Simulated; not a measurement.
# Sn2Ir: enthalpy against pressure

Sn2Ir, Fm-3m, a = 6.436 Å. The structure is a COD entry; whether it is the stable form wasn't checked. The program: PBE, PAW, 420 eV, Γ-centred 12×12×12 mesh on 3 atoms, Gaussian smearing 0.10 eV; no spin polarisation. Cell and atoms are relaxed at each pressure, and no other structure is tried, so the rows at high pressure may lie past a change of phase. y is the enthalpy over the state at zero pressure; there V0 = 22.217 Å³/atom. The pressures are the targets, met within 0.05 GPa.

```tsv
P (GPa)	y (eV/atom)
-1.0	-0.1393
0.0	0.0000
1.0	0.1380
4.0	0.5451
12.0	1.5876
25.0	?
50.0	6.0233
90.0	10.1559
```

Fit y = c1 P + c2 P² + c3 P³ to the other rows, say what c1 and c2 mean, and predict the missing value.

Least squares on the rows shown. y = 0.13718 P − 0.00041425 P² + 1.5983×10⁻⁶ P³. Since dH/dP = V, c1 is V0: 0.13718 eV/GPa × 160.2 = 21.976 Å³ against 22.217; c2 = −V0/(2B0) gives B0 = 166 GPa, where a Birch–Murnaghan fit to the volumes of the same runs (not shown) gives 110 GPa: a cubic over this range folds the higher terms into c2. Above P = −c2/(3 c3) = 86 GPa the cubic's slope, the volume, would rise with pressure, so the form fails there. At P = 25.0 the fit asked for gives 3.1956 eV/atom. The run gave 3.1839 eV/atom, so the fit is 0.0117 eV/atom too high, 0.11 % of the span of the series, against an rms of 0.0016 eV/atom on the fitted rows. With a term in P⁴ added, a fit to the same known rows predicts 3.1781 eV/atom, a smaller miss on the other side.

Spin–orbit coupling is left out, which can shift energies with elements as heavy as these.

Run times: 8 of the runs behind this (inputs of 3 atoms) needed 15 to 40 s of wall time each (median 27 s), on one thread of Arm Neoverse V1 (where recorded). For example: PBE cell relaxation, 40 s. Launch command of the longest: `dft run input.yaml --threads 1 --pin off --max-ram 2560MiB --backend cpu --events-out ev --progress --plain --runs-dir out`. Some hosts were shared, and the program was a development build.
